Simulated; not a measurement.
## Band structure of CoTePb2O6

```xyz
10
Lattice="0.0000 4.0026 4.0026 4.0026 0.0000 4.0026 4.0026 4.0026 0.0000" Properties=species:S:1:pos:R:3 pbc="T T T"
Co    0.0000    0.0000    0.0000
Te    4.0026    4.0026    4.0026
Pb    2.0013    2.0013    2.0013
Pb    6.0039    6.0039    6.0039
O     4.0026    2.0930    4.0026
O     5.9122    4.0026    4.0026
O     4.0026    5.9122    4.0026
O     2.0930    4.0026    4.0026
O     4.0026    4.0026    2.0930
O     4.0026    4.0026    5.9122
```

Atom numbers follow the list: Co1, Te2, Pb3, Pb4, O5, O6, O7, O8, O9, O10.

The cell is COD entry 2002812, as deposited and not checked against the literature; nothing was relaxed.

Semilocal functionals without U often leave such compounds metallic or with too small a gap, and the real magnetic order may differ.

The program flagged that states of this open shell with less symmetry than the crystal's exist; other states may lie lower.

Spin–orbit coupling is left out, though it moves levels of the heavy atoms by tenths of an eV or more.

Method: DFT, r2SCAN, all-electron LAPW, scalar-relativistic.

Settings: a Γ-centred 6×6×6 k mesh, Fermi–Dirac smearing of 0.03 eV, basis error target 1 meV/atom, spin-polarised from start moments Co1 2 μB, ending with a cell moment of 3.00 μB; the state reached keeps 12 of the cell's 48 symmetry operations, so equivalent points may differ.

Points in fractions of the reciprocal vectors of this cell: Γ (0, 0, 0), X (0.5, 0, 0.5), U (0.625, 0.25, 0.625), K (0.375, 0.375, 0.75), L (0.5, 0.5, 0.5), W (0.5, 0.25, 0.75). The path joins them by straight lines in the order Γ–X–U–K–Γ–L–W–X; legs that retrace an earlier one aren't tabulated. Energies are in eV from the top of the valence band.

Question: Is there a gap?

Answer: 1.45 eV.

Question: List the levels between -14 and 8 eV at the symmetry points.

Answer: 
Γ spin-up: -11.73, -7.39, -7.38 (×2), -6.94, -6.74, -6.24, -6.10 (×2), -5.22 (×2), -3.32, -3.04, -3.02 (×2), -2.81 (×2), -2.79, -1.99 (×2), -1.61 (×2), -1.58, -0.75 (×2), 1.50, 5.66, 5.67 (×2), 6.15, 6.18 (×2), 7.18, 7.21 (×2)
Γ spin-down: -11.62, -7.29, -7.28 (×2), -6.93, -6.74, -6.01 (×2), -5.96, -3.88 (×2), -2.95 (×2), -2.94, -2.74 (×3), -1.53, -1.52 (×2), -0.46 (×2), 1.57, 1.80, 3.36 (×2), 5.71 (×3), 6.23, 6.25 (×2), 7.29, 7.30 (×2)
X spin-up: -10.79, -8.63, -8.31, -6.88, -6.88, -6.57, -5.50, -5.24, -4.44, -4.28, -4.25, -4.09, -3.94, -3.63, -3.10, -3.01, -2.82, -2.65 (×2), -1.99, -1.56, -1.54, -1.40, -1.24, -0.73, 2.15, 4.20, 4.22, 4.23, 4.56, 5.47, 5.49
X spin-down: -10.57, -8.60, -8.30, -6.78, -6.77, -6.46, -5.20, -4.21 (×2), -4.00, -3.98, -3.90, -3.23, -3.12, -2.95, -2.58, -2.57, -2.38, -1.48, -1.47, -0.36, 0.00, 1.46, 1.80, 2.21, 3.37, 4.23, 4.25 (×2), 5.51 (×2), 5.58
U spin-up: -10.73, -8.52, -8.38, -7.34, -7.03, -6.68, -5.25, -4.78, -4.57, -4.34, -4.19, -4.06, -3.70, -3.64, -3.57, -2.70, -2.61, -2.57, -2.33, -2.01, -1.81, -1.70, -1.35, -1.33, -1.07, 2.72, 3.80, 4.41, 4.46, 4.51, 4.79, 5.54, 7.58
U spin-down: -10.54, -8.49, -8.35, -7.18, -6.70, -6.57, -4.87, -4.46, -4.36, -4.05, -3.63, -3.62, -3.28, -3.22, -2.98, -2.50, -2.46, -2.12, -1.73, -1.72, -0.34, -0.07, 1.76, 1.82, 2.78, 3.11, 3.85, 4.44, 4.54, 4.81, 5.31, 5.56, 7.98
K spin-up: -10.73, -8.52, -8.37, -7.34, -7.03, -6.68, -5.26, -4.79, -4.78, -4.21 (×2), -3.93, -3.69, -3.54, -3.54, -2.87, -2.60, -2.58, -2.35, -1.89, -1.89, -1.80, -1.34, -1.28, -1.04, 2.72, 3.81, 4.40, 4.46, 4.52, 4.80, 5.52, 7.59
K spin-down: -10.54, -8.49, -8.36, -7.18, -6.70, -6.57, -4.86, -4.43, -4.37, -4.04, -3.63, -3.62, -3.29, -3.20, -3.10, -2.49, -2.43, -2.14, -1.75, -1.72, -0.26, -0.05, 1.70, 1.83, 2.78, 3.10, 3.85, 4.44, 4.53, 4.81, 5.31, 5.56, 8.00
L spin-up: -10.85, -8.37, -8.05, -7.69, -7.25, -7.24, -5.12, -5.10, -5.05, -4.72, -3.86, -3.84, -3.43, -3.16, -2.90, -2.49 (×2), -2.47, -2.08, -2.06, -2.01, -1.80, -1.62, -1.40, -1.39, 2.95, 3.23, 3.76, 5.22, 5.23, 5.30, 5.31, 6.46
L spin-down: -10.75, -8.30, -8.03, -7.58, -6.78, -6.76, -5.05, -5.04, -4.47, -4.33, -3.74 (×2), -2.63, -2.61, -2.44, -2.39, -2.33, -1.99, -1.99, -1.93, -0.38, -0.26, 1.67, 2.80, 2.85, 2.99, 3.34, 3.86, 5.25, 5.26, 5.34 (×2), 6.89
W spin-up: -10.70, -8.48, -8.47, -7.47, -6.74, -6.73, -5.42, -4.78, -4.54, -4.31, -4.06, -3.97, -3.88, -3.48, -3.43, -3.23, -2.66, -2.42, -1.99, -1.98, -1.94, -1.73, -1.45, -1.25, -1.16, 3.03, 3.37, 4.53, 4.69, 4.74 (×2), 4.99, 7.76
W spin-down: -10.51, -8.45 (×2), -7.17, -6.63 (×2), -4.87, -4.25, -4.20, -4.18, -3.92, -3.47, -3.27, -3.08, -3.00, -2.96, -2.12, -2.06, -1.86, -1.84, -0.23, -0.08, 1.78, 1.85, 2.99, 3.08, 3.41, 4.72, 4.77, 4.78, 5.00, 5.41

Kohn–Sham gaps of semilocal functionals usually fall short of measured ones.

Timing: the run behind this (10 atoms in its input) took 41 min (wall time) on 4 threads of AMD EPYC 7R43 (Zen 3), with a peak memory of 6.5 GiB. Command: `dft run input.yaml --threads 4 --pin off --max-ram 16384MiB --backend cpu --events-out ev --progress --plain --runs-dir out`. The host was shared with other jobs. The program was a development build.
